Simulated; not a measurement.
## Al2O3 (Pnnm), random displacements

Level of theory: DFT LDA, scalar-relativistic, plane waves, PAW. The runs took a 420 eV cutoff, a Γ-centred 6×4×8 mesh and Gaussian smearing (0.05 eV). No spin polarisation. Energies are free energies at this smearing, counted from the undisturbed cell; pressure is positive in compression.

The starting cell (relaxed at this level; this form isn't the usual structure):

```
CELL_PARAMETERS angstrom
4.59259 0.00000 0.00000
0.00000 9.57312 0.00000
0.00000 0.00000 2.97459
ATOMIC_POSITIONS crystal
Al 0.41388 0.33100 0.50000
Al 0.58612 0.66900 0.50000
Al 0.91388 0.16900 0.00000
Al 0.08612 0.83100 0.00000
O 0.73156 0.22269 0.50000
O 0.00000 0.00000 0.00000
O 0.76844 0.72269 0.00000
O 0.23156 0.27731 0.00000
O 0.26844 0.77731 0.50000
O 0.50000 0.50000 0.50000
```

The atoms are displaced (Å, in the unstrained cell):

| atom | ux | uy | uz |
| --- | --- | --- | --- |
| Al1 | 0.020 | 0.033 | 0.029 |
| Al2 | 0.028 | -0.019 | -0.011 |
| Al3 | -0.009 | -0.024 | -0.046 |
| Al4 | -0.015 | 0.041 | 0.006 |
| O5 | 0.017 | -0.066 | 0.033 |
| O6 | 0.006 | 0.012 | 0.014 |
| O7 | 0.014 | -0.052 | 0.030 |
| O8 | -0.030 | 0.027 | -0.052 |
| O9 | -0.026 | 0.024 | -0.032 |
| O10 | -0.004 | 0.025 | 0.028 |

The cell is not strained.

What are the energy change, the stress and the forces?

ΔE = 32.4 meV/atom; stress (xx, yy, zz, yz, xz, xy; compression positive) (-1.88, 5.08, 1.31, -2.78, 0.31, 0.51) GPa; gap on the mesh 3.68 eV.
```tsv
atom	Fx (eV/Å)	Fy	Fz
Al1	-0.20	-1.04	-1.12
Al2	-0.63	1.35	0.70
Al3	0.56	0.76	1.59
Al4	0.29	-1.47	-0.59
O5	-1.32	1.07	-1.78
O6	-0.04	-0.10	0.03
O7	0.36	0.64	-0.91
O8	0.40	0.06	1.30
O9	0.70	-0.33	0.79
O10	-0.12	-0.94	-0.01
```

Cost: 1 run of about 0.18 core-minutes, on AMD EPYC 9R45 (Zen 5) (shared hosts).